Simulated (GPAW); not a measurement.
Runs of GPAW 26.7.0 on CoO. The structure is cubic, space group Fm-3m (No. 225). Conventional cell: a = 4.263 Å, b = 4.263 Å, c = 4.263 Å, α = 90.00°, β = 90.00°, γ = 90.00°. Co (site symmetry m-3m) has 6 O at 2.13 Å as nearest neighbours. O (site symmetry m-3m) is surrounded by 6 Co at 2.13 Å. 

```tsv
task	level	potentials or basis	cell	cutoff (eV)	maxiter	optimizer	fmax	max steps	convergence	gap on the mesh (eV)	pressure (GPa)	moment (μB)	relaxed volume (Å³/atom)
relaxation of cell and atoms	PBEsol+D3	PAW data sets generated in the run's folder for this functional, pw	relaxed	800	150	BFGS	0.02 eV/Å	60	density=1e-05 forces=0.0001	none	-0.1	2.93	9.60
magnons	LDA	the program's PAW data sets (release 1.2.1) made for this functional, pw	Fm-3m, 9.3 Å³/atom	600	150	-	-	-	-	none	-	2.73	-
magnons	LDA	the program's PAW data sets (release 1.2.1) made for this functional, pw	Fm-3m, 9.88 Å³/atom	600	150	-	-	-	-	none	-	2.91	-
relaxation of cell and atoms	PBEsol+D3(BJ)+ATM	PAW data sets generated in the run's folder for this functional, pw	relaxed	800	150	BFGS	0.02 eV/Å	60	density=1e-05 forces=0.0001	none	-0.1	2.93	9.61
magnons	LDA	the program's PAW data sets (release 1.2.1) made for this functional, pw	Fm-3m, 9.68 Å³/atom	600	150	-	-	-	-	none	-	2.84	-
relaxation of cell and atoms	PBEsol+D4	PAW data sets generated in the run's folder for this functional, pw	relaxed	800	150	BFGS	0.02 eV/Å	60	density=1e-05 forces=0.0001	none	-0.1	(a)	9.02
relaxation of cell and atoms	PBEsol+D3(BJ)	PAW data sets generated in the run's folder for this functional, pw	relaxed	800	150	BFGS	0.02 eV/Å	60	density=1e-05 forces=0.0001	none	0.0	2.73	(b)
single point	LDA	the program's PAW data sets (release 1.2.1) made for this functional, pw	Fm-3m, 9.68 Å³/atom	600	120	-	-	-	default	none	-24.2	2.84	-
```

Alike in all rows: spin collinear, ferromagnetic start; k mesh 9 × 9 × 9; smearing fermi-dirac 0.05 eV.

**Question.** Estimate the missing entries.

**Answer.** (a) 2.74; (b) 8.95.

Caveats: a cell with one magnetic atom can't hold antiferromagnetic order, which such compounds often take; semilocal functionals often make such compounds metallic where correlation or magnetic order opens a gap, which also shifts bond lengths; each step starts from the last one's moments, so a moment once lost doesn't come back (some runs); the real-space grid changes only in steps as the cell moves (some runs); pairwise dispersion overbinds metals, which lowers pressure and volume (some runs); the number of bands moves the energies at small q by some ten meV (some runs); the exchange constants hang on this mesh and on the site radius (some runs).

A gap of «none» marks a metal or a gap under the smearing width.

Runs at the PBE level aren't shown here.

Cost: 8 timed runs behind this (inputs of 2 atoms) needed 33 s to 2.8 min of wall time each (median 1.7 min), on one thread of various AMD EPYC, Arm Neoverse and Intel Xeon processors. Of these: LDA single point, 33 s; PBEsol+D3 cell relaxation, 97 s; PBEsol+D4 cell relaxation, 2.7 min; PBEsol+D3(BJ) cell relaxation, 2.8 min. This isn't a like-for-like benchmark. The hosts were shared, so the times are rough.
